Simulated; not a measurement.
# LiF: elastic constants, part 3 of 3

Aim: the elastic tensor from the stress of slightly strained cells, and the moduli that follow. Runs: reference run (LAPW); ions clamped (LAPW); at 30 GPa (LAPW). Companion runs by PAW are cited.

DFT LDA. Earlier steps stand in the parts before.

## Step 4: At 30 GPa, LAPW

Contents of input.yaml:

```yaml
crystal:
  lattice:
    - [0.0, 1.81802419389, 1.81802419389]
    - [1.81802419389, 0.0, 1.81802419389]
    - [1.81802419389, 1.81802419389, 0.0]
  atoms:
    - { symbol: Li, position: [0.0, 0.0, 0.0] }
    - { symbol: F, position: [0.5, 0.5, 0.5] }
kpoints:
  mp_grid: { grid: [10, 10, 10] }
scf:
  occupations: { method: fixed }
hamiltonian:
  xc: lda
  pseudopotentials: { kind: all_electron, lapw: { basis_error: 0.001 } }
elastic:
  mode: relaxed_ion
  stencil: two_point
  amplitude: 0.008
```

Run with:

```console
dft run input.yaml --threads 1 --pin off --max-ram 1228MiB --backend cpu --events-out ev --progress --plain --runs-dir out
```

Log:

```text
LAPW: plane waves up to 9.873 Å⁻¹, error target 1.0e-3 eV per atom; small_component_spin mean_spin; Li in spheres of 0.790 Å, 3 of its electrons in bands, Dirac shells []; F in spheres of 0.974 Å, 7 of its electrons in bands, Dirac shells [] (how accurate: hamiltonian.pseudopotentials.lapw.basis_error, Limitations)
Engine: dft
Pseudopotentials: kind: all_electron
Pseudopotential: Li, LAPW, valence charge 3, lapw/all_electron/scalar/gaussian/Li, Koelling and Harmon's equation, gaussian nucleus
Pseudopotential: F, LAPW, valence charge 7, lapw/all_electron/scalar/gaussian/F, Koelling and Harmon's equation, gaussian nucleus
Functional definition: SPW92
  exchange = slater_x
  correlation = pw_c
davidson cushion auto → on  (no smearing: the cushion is to keep the highest requested band from converging to the state above it; pin scf.eigensolver.cushion to override)
Crystal: 2 atoms, lattice volume = 12.018 Å³
Basis set: ecut = 371.4095596382069 eV, 181 PW (Γ), exchange–correlation at level 2
Bands: 9, of which v1, the nominal top of the filled ones, is band 5 counted from 1 (4 counted from 0)
Symmetry: 48 space group operations
Space group: Fm-3m (ITA 225), of the structure as read, at distance tolerance 2.3e-5 Å
k-points: 47 of 1000
Non-local potential: Li, projectors of the file, none
Non-local potential: F, projectors of the file, none
Initial density: superposition of atomic densities (chi_scale 0.1, normalization cell, long waves kept (reshape's long-wave potential 0.00 eV rms))
Initial wavefunctions: plane waves of lowest kinetic energy (no species holds an atomic orbital)
Functional: x = slater, c = lda
iter 1 solved again at ethr=4.61e-3 eV; its pass at ethr=1.00e-1 eV (dr2=4.61e-1 eV) is discarded
SCF iter   1: F=—  HF=-2909.451101 eV  |F-HF|=—  |Δ(HF+E_count)|=         —  Δρ=7.08e-2  dr2=4.61e-1  ethr=4.61e-3  ⟨swp⟩=2.0  Hψ=3004  notcnv=0
preconditioner: auto → none  [insulator: Δε(μ)=13.620 eV  Ē_g=27.214 eV  n_scr=0 (ndim 8)  ℏωp=30.3 eV  f_vac=0.000  ε∞_Penn≈2.2]
iter 2 solved again at ethr=3.26e-5 eV; its pass at ethr=4.61e-3 eV (dr2=3.26e-3 eV) is discarded
SCF iter   2: F=—  HF=-2908.993603 eV  |F-HF|=—  |Δ(HF+E_count)|=   4.57e-1  Δρ=7.84e-3  dr2=3.27e-3  ethr=3.26e-5  ⟨swp⟩=3.0  Hψ=2409  notcnv=0
SCF iter   3: F=—  HF=-2908.949359 eV  |F-HF|=—  |Δ(HF+E_count)|=   4.42e-2  Δρ=1.08e-2  dr2=1.06e-2  ethr=3.26e-5  ⟨swp⟩=3.0  Hψ=1565  notcnv=0
SCF iter   4: F=—  HF=-2908.946575 eV  |F-HF|=—  |Δ(HF+E_count)|=   2.78e-3  Δρ=1.05e-3  dr2=9.48e-5  ethr=3.26e-5  ⟨swp⟩=2.5  Hψ=1295  notcnv=0
SCF iter   5: F=—  HF=-2908.946586 eV  |F-HF|=—  |Δ(HF+E_count)|=   1.05e-5  Δρ=1.50e-4  dr2=1.94e-6  ethr=9.48e-7  ⟨swp⟩=2.4  Hψ=1294  notcnv=0
SCF iter   6: F=—  HF=-2908.946586 eV  |F-HF|=—  |Δ(HF+E_count)|=   1.75e-7  Δρ=4.24e-6  dr2=1.30e-9  ethr=1.94e-8  ⟨swp⟩=2.6  Hψ=1321  notcnv=0
SCF iter   7: F=—  HF=-2908.946586 eV  |F-HF|=—  |Δ(HF+E_count)|=   1.11e-9  Δρ=2.20e-7  dr2=3.29e-12  ethr=1.30e-11  ⟨swp⟩=3.6  Hψ=1630  notcnv=0  defer=1
SCF iter   8: F=-2908.946586 eV  HF=-2908.946586 eV  |F-HF|=1.36e-12  |Δ(HF+E_count)|=  2.36e-11  Δρ=4.01e-9  dr2=9.87e-16  ethr=1.00e-12  ⟨swp⟩=2.0  Hψ=1269  notcnv=0
SCF 1 converged in 8 iterations: F = -2908.946586 eV  dr2 = 9.87e-16
Crystal: 2 atoms, lattice volume = 11.922 Å³
Basis set: ecut = 373.4037108970177 eV, 181 PW (Γ), exchange–correlation at level 2
Symmetry: 16 space group operations
k-points: 102 of 1000
Initial density: handed on by an earlier stage of this run
Initial wavefunctions: plane waves of lowest kinetic energy (no species holds an atomic orbital; no wavefunctions were taken with the density)
iter 1 solved again at ethr=3.54e-7 eV; its pass at ethr=1.00e-1 eV (dr2=3.54e-5 eV) is discarded
SCF iter   1: F=—  HF=-2908.927501 eV  |F-HF|=—  |Δ(HF+E_count)|=         —  Δρ=5.80e-4  dr2=2.78e-5  ethr=3.54e-7  ⟨swp⟩=4.5  Hψ=8138  notcnv=0
preconditioner: auto → none  [insulator: Δε(μ)=12.167 eV  Ē_g=25.950 eV  n_scr=0 (ndim 8)  ℏωp=30.4 eV  f_vac=0.000  ε∞_Penn≈2.4]
SCF iter   2: F=—  HF=-2908.927490 eV  |F-HF|=—  |Δ(HF+E_count)|=   1.10e-5  Δρ=2.70e-4  dr2=5.99e-6  ethr=2.78e-7  ⟨swp⟩=2.0  Hψ=2754  notcnv=0
iter 3 solved again at ethr=2.65e-9 eV; its pass at ethr=5.99e-8 eV (dr2=2.65e-7 eV) is discarded
SCF iter   3: F=—  HF=-2908.927488 eV  |F-HF|=—  |Δ(HF+E_count)|=   1.55e-6  Δρ=5.60e-5  dr2=2.65e-7  ethr=2.65e-9  ⟨swp⟩=2.0  Hψ=4998  notcnv=0
SCF iter   4: F=—  HF=-2908.927487 eV  |F-HF|=—  |Δ(HF+E_count)|=   5.98e-7  Δρ=1.04e-5  dr2=4.36e-9  ethr=2.65e-9  ⟨swp⟩=2.0  Hψ=2755  notcnv=0
SCF iter   5: F=—  HF=-2908.927487 eV  |F-HF|=—  |Δ(HF+E_count)|=   2.79e-9  Δρ=2.81e-7  dr2=2.60e-12  ethr=4.36e-11  ⟨swp⟩=2.9  Hψ=2905  notcnv=0
SCF iter   6: F=-2908.927487 eV  HF=-2908.927487 eV  |F-HF|=9.09e-13  |Δ(HF+E_count)|=  2.86e-11  Δρ=1.84e-8  dr2=1.19e-14  ethr=1.00e-12  ⟨swp⟩=2.2  Hψ=2772  notcnv=0
SCF 2 converged in 6 iterations: F = -2908.927487 eV  dr2 = 1.19e-14
Crystal: 2 atoms, lattice volume = 12.114 Å³
Basis set: ecut = 369.4418211032399 eV, 181 PW (Γ), exchange–correlation at level 2
iter 1 solved again at ethr=2.17e-7 eV; its pass at ethr=1.00e-1 eV (dr2=2.17e-5 eV) is discarded
SCF iter   1: F=—  HF=-2908.963732 eV  |F-HF|=—  |Δ(HF+E_count)|=         —  Δρ=5.64e-4  dr2=2.73e-5  ethr=2.17e-7  ⟨swp⟩=4.7  Hψ=8251  notcnv=0
preconditioner: auto → none  [insulator: Δε(μ)=12.053 eV  Ē_g=25.738 eV  n_scr=0 (ndim 8)  ℏωp=30.2 eV  f_vac=0.000  ε∞_Penn≈2.4]
SCF iter   2: F=—  HF=-2908.963722 eV  |F-HF|=—  |Δ(HF+E_count)|=   1.02e-5  Δρ=2.64e-4  dr2=5.95e-6  ethr=2.17e-7  ⟨swp⟩=2.0  Hψ=2754  notcnv=0
iter 3 solved again at ethr=1.78e-9 eV; its pass at ethr=5.95e-8 eV (dr2=1.78e-7 eV) is discarded
SCF iter   3: F=—  HF=-2908.963721 eV  |F-HF|=—  |Δ(HF+E_count)|=   1.57e-6  Δρ=4.57e-5  dr2=1.78e-7  ethr=1.78e-9  ⟨swp⟩=2.0  Hψ=4998  notcnv=0
SCF iter   4: F=—  HF=-2908.963720 eV  |F-HF|=—  |Δ(HF+E_count)|=   4.50e-7  Δρ=1.01e-5  dr2=4.22e-9  ethr=1.78e-9  ⟨swp⟩=2.1  Hψ=2764  notcnv=0
SCF iter   5: F=—  HF=-2908.963720 eV  |F-HF|=—  |Δ(HF+E_count)|=   2.69e-9  Δρ=3.52e-7  dr2=4.31e-12  ethr=4.22e-11  ⟨swp⟩=3.0  Hψ=2915  notcnv=0
SCF iter   6: F=-2908.963720 eV  HF=-2908.963720 eV  |F-HF|=0.00e0  |Δ(HF+E_count)|=  4.55e-13  Δρ=2.12e-8  dr2=1.30e-14  ethr=1.00e-12  ⟨swp⟩=2.1  Hψ=2769  notcnv=0
SCF 3 converged in 6 iterations: F = -2908.963720 eV  dr2 = 1.30e-14
Basis set: ecut = 371.4135213929999 eV, 181 PW (Γ), exchange–correlation at level 2
Symmetry: 8 space group operations
k-points: 171 of 1000
iter 1 solved again at ethr=1.98e-8 eV; its pass at ethr=1.00e-1 eV (dr2=1.98e-6 eV) is discarded
SCF iter   1: F=—  HF=-2908.946323 eV  |F-HF|=—  |Δ(HF+E_count)|=         —  Δρ=1.47e-4  dr2=7.22e-7  ethr=1.98e-8  ⟨swp⟩=5.4  Hψ=14843  notcnv=0
preconditioner: auto → none  [insulator: Δε(μ)=12.064 eV  Ē_g=25.843 eV  n_scr=0 (ndim 8)  ℏωp=30.3 eV  f_vac=0.000  ε∞_Penn≈2.4]
SCF iter   2: F=—  HF=-2908.946324 eV  |F-HF|=—  |Δ(HF+E_count)|=   7.66e-7  Δρ=7.73e-5  dr2=1.94e-7  ethr=7.22e-9  ⟨swp⟩=2.0  Hψ=4619  notcnv=0  defer=2
iter 3 solved again at ethr=2.44e-12 eV; its pass at ethr=1.94e-9 eV (dr2=2.44e-10 eV) is discarded
SCF iter   3: F=—  HF=-2908.946324 eV  |F-HF|=—  |Δ(HF+E_count)|=   2.98e-7  Δρ=2.81e-6  dr2=2.43e-10  ethr=2.44e-12  ⟨swp⟩=3.1  Hψ=9586  notcnv=0  defer=1
SCF iter   4: F=—  HF=-2908.946324 eV  |F-HF|=—  |Δ(HF+E_count)|=  8.73e-11  Δρ=5.91e-7  dr2=2.94e-11  ethr=2.43e-12  ⟨swp⟩=3.0  Hψ=5252  notcnv=0
SCF iter   5: F=—  HF=-2908.946324 eV  |F-HF|=—  |Δ(HF+E_count)|=  1.82e-12  Δρ=8.52e-8  dr2=6.28e-13  ethr=1.00e-12  ⟨swp⟩=2.0  Hψ=4617  notcnv=0
SCF iter   6: F=-2908.946324 eV  HF=-2908.946324 eV  |F-HF|=2.73e-12  |Δ(HF+E_count)|=  9.09e-13  Δρ=1.91e-8  dr2=3.18e-14  ethr=1.00e-12  ⟨swp⟩=2.0  Hψ=4617  notcnv=0
SCF 4 converged in 6 iterations: F = -2908.946324 eV  dr2 = 3.18e-14
Basis set: ecut = 371.4135213929997 eV, 181 PW (Γ), exchange–correlation at level 2
iter 1 solved again at ethr=1.46e-8 eV; its pass at ethr=1.00e-1 eV (dr2=1.46e-6 eV) is discarded
SCF iter   1: F=—  HF=-2908.946323 eV  |F-HF|=—  |Δ(HF+E_count)|=         —  Δρ=1.47e-4  dr2=7.22e-7  ethr=1.46e-8  ⟨swp⟩=5.7  Hψ=14983  notcnv=0
SCF iter   2: F=—  HF=-2908.946324 eV  |F-HF|=—  |Δ(HF+E_count)|=   7.66e-7  Δρ=7.73e-5  dr2=1.94e-7  ethr=7.22e-9  ⟨swp⟩=2.0  Hψ=4617  notcnv=0
iter 3 solved again at ethr=2.42e-12 eV; its pass at ethr=1.94e-9 eV (dr2=2.42e-10 eV) is discarded
SCF iter   3: F=—  HF=-2908.946324 eV  |F-HF|=—  |Δ(HF+E_count)|=   2.98e-7  Δρ=2.81e-6  dr2=2.41e-10  ethr=2.42e-12  ⟨swp⟩=3.1  Hψ=9589  notcnv=0  defer=1
SCF iter   4: F=—  HF=-2908.946324 eV  |F-HF|=—  |Δ(HF+E_count)|=  8.41e-11  Δρ=5.65e-7  dr2=2.70e-11  ethr=2.41e-12  ⟨swp⟩=3.0  Hψ=5252  notcnv=0
SCF iter   5: F=—  HF=-2908.946324 eV  |F-HF|=—  |Δ(HF+E_count)|=  8.19e-12  Δρ=8.39e-8  dr2=6.09e-13  ethr=1.00e-12  ⟨swp⟩=2.0  Hψ=4617  notcnv=0
SCF iter   6: F=-2908.946324 eV  HF=-2908.946324 eV  |F-HF|=9.09e-13  |Δ(HF+E_count)|=  5.46e-12  Δρ=1.92e-8  dr2=3.23e-14  ethr=1.00e-12  ⟨swp⟩=2.0  Hψ=4617  notcnv=0
SCF 5 converged in 6 iterations: F = -2908.946324 eV  dr2 = 3.23e-14
SCF converged after 8 iterations
Free energy (F): -2908.946586 eV
Harris-Foulkes:  -2908.946586 eV  (|F-HF|=1.36e-12)
Internal energy: -2908.946586 eV  (E = F + TS)
E sigma→0 (E₀):  -2908.946586 eV
Fermi energy:    3.428736 eV
--- Per-component energies (eV) ---
  E_band       = -94.513631
  E_kinetic    = 2905.835726
  E_xc         = -319.805273
  E_electrostatic = -5494.977038  (all electrons and nuclei)
  E_smearing   = -0.000000  (= −TS)
  E_closure    = 0.000000  (closes the sum)
  E_atoms      = -2898.672788  (free atoms, spherical and without spin; not in F)
  Σ components = -2908.946586   (vs F -2908.946586, Δ=0.00e0)
  Basis errors (estimates in eV, not in F): energy 3.3e-4 per atom: plane waves 3.3e-4 (1.9e-4 summed), levels above the bands 0.0e0, relativity 5.4e-9, radial functions 5.1e-6, core shells 8.4e-7; eigenvalues (radial functions only) 2.6e-4; not estimated: angular momenta, meshes, grids; target (lapw.basis_error) 1.0e-3; muffin-tin radii Li 0.790 Å, F 0.974 Å
--- Forces (eV/Å), atoms counted from 1 ---
  atom   1  Li    -0.00000000    -0.00000000    -0.00000000
  atom   2  F      0.00000000    -0.00000000    -0.00000000
  max |Σ_I F_I| component: 7.76e-30 eV/Å
--- Stress (GPa, compression-positive) ---
       30.147212      -0.000000      -0.000000
       -0.000000      30.147212       0.000000
       -0.000000       0.000000      30.147212
  P = ⅓ Tr σ = 30.1472 GPa (301.472 kbar)
--- Band table (eV; the first three rows and the last of 47) ---
  k-point 0: bands = ["-36.0048", "-17.1130", "3.4287", "3.4287", "3.4287", "15.6153", "30.4713", "30.4713", "30.4713"]
  k-point 1: bands = ["-35.9815", "-17.0622", "3.0351", "3.3917", "3.3917", "15.8550", "27.2496", "29.1567", "29.1567"]
  k-point 2: bands = ["-35.9205", "-16.9226", "2.0690", "3.2976", "3.2976", "16.2459", "24.6256", "27.2744", "27.2744"]
  k-point 46: bands = ["-35.6984", "-15.9458", "-0.3777", "0.5774", "2.2388", "20.6908", "20.8181", "23.6349", "26.8909"]
--- Elastic constants: 2 strain directions × 2 members + reference (group order 48) ---
  dense FFT box of the reference and of every strained cell: 18×18×18
  strains applied: 11, 23; error gains: componentwise 1.00 (the most a stress slope's error grows in a printed constant), spectral 1.73 (1 for all six strains in a standard setting)
  C = ∂σ_k/∂η_j (tension-positive GPa; Voigt order 11 22 33 23 13 12):
       409.268     99.563     99.563     -0.000     -0.000      0.000
        99.563    409.268     99.563      0.000      0.000     -0.000
        99.563     99.563    409.268      0.000      0.000     -0.000
        -0.000      0.000      0.000     94.011     -0.000     -0.000
         0.000     -0.000     -0.000      0.000     94.011      0.000
        -0.000      0.000      0.000     -0.000     -0.000     94.011
  reference stress σ⁰ (GPa):    -30.147    -30.147    -30.147     -0.000      0.000      0.000
  no Pulay correction (none for the plane-wave cutoff is built on LAPW): the batch's stresses and constants are at fixed plane waves
  C* (energy form; C + prestress term) asymmetry max|C*_kj − C*_jk| = 2.842e-14 GPa — a small one proves nothing (zero by symmetry where the batch's group is 432, −43m or m−3m); a large one is finite-difference/SCF noise where every solve meets its electron count
  moduli (Voigt/Reuss/Hill, GPa): K = 202.80/202.80/202.80   G = 118.35/111.54/114.94   E = 290.04   ν = 0.262
  mechanically stable: yes (min eigenvalue of sym C = 94.01 GPa)
  where every solve meets its electron count the energy-path curvature estimates C_jj along a normal strain and C_jj − ¼(σ⁰_aa + σ⁰_bb) along a shear (ab), closely only under elastic.basis: deformed
  strain η (Voigt 11):  stress-route row diagonal C_11 = 409.27 GPa, energy-path curvature d²(F+E_count)/dδ²/Ω₀ = 409.07 GPa
         δ    σ_11 (GPa)             F (eV)   n_scf  n_hpsi   n_pw
    -8.000e-3     -33.5491       -2908.9274874       6   25256    204   relax 0 steps, max|allowed force component| 3.08e-32 eV/Å
     8.000e-3     -27.0008       -2908.9637202       6   25387    204   relax 0 steps, max|allowed force component| 6.84e-31 eV/Å
  strain η (Voigt 23):  stress-route row diagonal C_44 = 94.01 GPa, energy-path curvature d²(F+E_count)/dδ²/Ω₀ = 109.08 GPa
         δ    σ_23 (GPa)             F (eV)   n_scf  n_hpsi   n_pw
    -8.000e-3      -0.7521       -2908.9463239       6   45104    204   relax 0 steps, max|allowed force component| 3.28e-30 eV/Å
     8.000e-3       0.7521       -2908.9463239       6   45243    204   relax 0 steps, max|allowed force component| 3.25e-30 eV/Å
```

Run time: 62 s. Hardware: 1 thread of Arm Neoverse N1, shared host; peak memory 0.35 GiB.

C in GPa (Voigt order xx, yy, zz, yz, xz, xy):

```
409.3  99.6  99.6   0.0   0.0   0.0
 99.6 409.3  99.6   0.0   0.0   0.0
 99.6  99.6 409.3   0.0   0.0   0.0
  0.0   0.0   0.0  94.0   0.0   0.0
  0.0   0.0   0.0   0.0  94.0   0.0
  0.0   0.0   0.0   0.0   0.0  94.0
```

## Step 5: Side by side

PAW rows come from companion runs at the same settings.

| run | C11 | C12 | C44 | K | G | E | Poisson ratio |
| --- | --- | --- | --- | --- | --- | --- | --- |
| ions relaxed, LAPW | 159.8 | 50.8 | 68.7 | 87.2 | 62.6 | 151.6 | 0.210 |
| ions clamped, LAPW | 159.8 | 50.8 | 68.7 | 87.2 | 62.6 | 151.6 | 0.210 |
| at 30 GPa, LAPW | 409.3 | 99.6 | 94.0 | 202.8 | 114.9 | 290.0 | 0.262 |
| ions relaxed, PAW | 158.5 | 51.2 | 68.9 | 87.0 | 62.4 | 151.0 | 0.211 |
| ions clamped, PAW | 158.5 | 51.2 | 68.9 | 87.0 | 62.4 | 151.0 | 0.211 |
| at 30 GPa, PAW | 408.4 | 99.8 | 94.0 | 202.6 | 114.8 | 289.7 | 0.262 |

Constants and moduli in GPa; K, G and E are Hill averages.

## Step 6: Outcome

The summary covers parts 1 to 3.

| quantity | value |
| --- | --- |
| C11 (LAPW) | 160 GPa |
| C12 (LAPW) | 51 GPa |
| C44 (LAPW) | 69 GPa |
| bulk, shear and Young's modulus | 87, 63, 152 GPa |
| Debye temperature from sound speeds | 784 K |
| universal anisotropy index | 0.06 |

In words: All eigenvalues are positive, so the crystal is mechanically stable; by LAPW K = 87 and G = 63 GPa, K/G = 1.39, on the brittle side of Pugh's rough line at 1.75, which was drawn for metals. Young's modulus runs from 135 to 163 GPa with direction. PAW's constants lie within 1.3 GPa of LAPW's. Clamping the ions changes no constant by more than 1 GPa. At 30 GPa K rises to 203 GPa.
